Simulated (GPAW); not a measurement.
Crystal: C.

```
CELL_PARAMETERS angstrom
2.52210 0.00000 0.00000
-1.26105 2.18420 0.00000
0.00000 0.00000 8.23710
ATOMIC_POSITIONS crystal
C 0.66667 0.33333 0.84375
C 0.33333 0.66667 0.34375
C 0.66667 0.33333 0.65625
C 0.33333 0.66667 0.15625
C 0.00000 0.00000 0.90625
C 0.00000 0.00000 0.40625
C 0.00000 0.00000 0.59375
C 0.00000 0.00000 0.09375
```

This is a hexagonal form of diamond, not graphite.

| Quantity | Value |
| --- | --- |
| Program | GPAW 26.7.0 |
| Task | relaxation of cell and atoms |
| Functional | PBEsol |
| Dispersion | D3 |
| Potentials or basis | PAW data sets generated in the run's folder for this functional |
| Cutoff | 800 eV |
| Basis | pw |
| k mesh | 7 × 7 × 2 |
| Occupations | fermi-dirac, width 0.05 eV |
| Spin | no spin polarisation |

At the start: pressure -6.9 GPa; volume 5.67 Å³/atom.

Where does the relaxation end?

Over 7 steps the energy falls by 3.9 meV/atom and the volume is 5.58 Å³/atom (-1.6 %); space group P6_3/mmc (No. 194, to 0.05 Å).

The path:
```
step  energy change (eV)  largest force (eV/Å)  pressure (GPa)  volume (Å³)
   1              0.0000                0.3304           -6.88        45.38
   2             -0.0115                0.0894           -6.36        45.32
   3             -0.0175                0.0878           -5.27        45.21
   4             -0.0225                0.1724           -3.77        45.05
   5             -0.0287                0.1772           -1.03        44.77
   6             -0.0305                0.0776            0.20        44.65
   7             -0.0308                0.0093            0.25        44.64
```

Final structure:
```cif
data_structure
_symmetry_space_group_name_H-M 'P 1'
_symmetry_Int_Tables_number 1
_cell_length_a 2.5004
_cell_length_b 2.5004
_cell_length_c 8.2450
_cell_angle_alpha 90.000
_cell_angle_beta 90.000
_cell_angle_gamma 120.000
_cell_volume 44.64
loop_
_atom_site_label
_atom_site_type_symbol
_atom_site_fract_x
_atom_site_fract_y
_atom_site_fract_z
_atom_site_occupancy
C1 C 0.66667 0.33333 0.84447 1
C2 C 0.33333 0.66667 0.34447 1
C3 C 0.66667 0.33333 0.65553 1
C4 C 0.33333 0.66667 0.15553 1
C5 C 0.00000 0.00000 0.90705 1
C6 C 0.00000 0.00000 0.40705 1
C7 C 0.00000 0.00000 0.59295 1
C8 C 0.00000 0.00000 0.09295 1
```

Caveat: the k mesh is coarse; the real-space grid changes only in steps as the cell moves.

The PBEsol+D3 cell relaxation behind this (8 atoms in its input) took 1.8 min on one thread of Intel Xeon Platinum 8488C (Sapphire Rapids). The host was shared with other jobs.
